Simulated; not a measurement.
TiCd under pressure: fit and missing row

TiCd, P4/nmm, a = 2.883 Å, c = 9.019 Å. The structure is a COD entry; whether it is the stable form wasn't checked. The program: r2SCAN, PAW, 500 eV, Γ-centred 14×14×6 mesh on 4 atoms, Gaussian smearing 0.10 eV; no spin polarisation. Cell and atoms are relaxed at each pressure, and no other structure is tried, so the rows at high pressure may lie past a change of phase.

```
V (Å³/atom) P (GPa)
          ?    49.99
     15.673    24.98
     16.906    12.00
     18.003     4.01
     18.540     1.02
     18.746     0.00
     18.959    -1.00
```

Question: Take V0 = 18.746 Å³/atom, fit the third-order Birch–Murnaghan form to the other rows, and predict the missing volume.

Answer: With the Eulerian strain f = ½[(V0/V)^(2/3) − 1] and y = P/[3f(1 + 2f)^(5/2)], the form is the line y = B0 + 1.5 B0 (B0′ − 4) f. Rows (f, y): 0.06339, 97.5; 0.03565, 94.5; 0.01366, 91.5; 0.00370, 90.2; -0.00375, 90.6. Means f = 0.02253, y = 92.860; Σ(Δf)² = 0.002966, ΣΔfΔy = 0.3327; the slope is their ratio. y = 90.33 + 112.2 f GPa, so B0 = 90.3 GPa and B0′ = 4 + 2 × (112.2)/(3 × 90.33) = 4.83. P = 49.99 GPa is met at f = 0.10261 (y = 101.84), so V = V0 (1 + 2f)^(−3/2) = 14.168 Å³/atom. The run gave 14.138 Å³/atom, so the fit is 0.030 Å³/atom too high, 0.62 % of the span of the series, against an rms of 0.002 Å³/atom on the fitted rows. The row lies outside the fitted range. A fourth-order term fitted to the same rows gives P = 51.53 GPa at this row's volume (the line 50.63, the run 49.99), no gain.

The mesh isn't the same in all rows (14×14×6, 16×16×6).

Cost: 7 of the runs behind this (inputs of 4 atoms) needed 3.4 to 6.1 min of wall time each (median 3.6 min), on one thread of Arm Neoverse V1 or Arm Neoverse V2. For example: r2SCAN cell relaxation, 6.1 min. Launch command: `dft run input.yaml --threads 1 --pin off --max-ram 2560MiB --backend cpu --events-out ev --progress --plain --runs-dir out`. The hosts were shared, and the program was a development build.
